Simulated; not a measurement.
The system is NbRu.

```
Ru Nb
1.0
     3.18400    0.00000    0.00000
     0.00000    3.18400    0.00000
     0.00000    0.00000    3.18400
Ru Nb
1 1
Cartesian
  1.5920 1.5920 1.5920
  0.0000 0.0000 0.0000
```

Base run:

```yaml
Program: an electronic-structure code
Functional: PBEsol
Potentials_or_basis: all-electron LAPW, scalar-relativistic
Cutoff: 247 eV (chosen from the basis error)
Basis_error_allowed: 0.001 eV/atom
k_mesh: 8 × 8 × 8
Occupations: fermi-dirac, width 0.05 eV
Spin: no spin polarisation
```

Its results: pressure -9.6 GPa.

Problem. The run is repeated on the same cell with these changes: potentials or basis from all-electron LAPW, scalar-relativistic to all-electron LAPW, non-relativistic. What comes out?

Solution. Pressure -5.7 GPa.

Caveats: relativity is left out, which matters for the heavier elements (some runs).

Cost: two timed runs behind this (PBEsol band structure; inputs of 2 atoms) took 9 s of wall time each, on one thread of Intel Xeon 6975P-C (Granite Rapids). The hosts were shared with other jobs. The program was a development build.
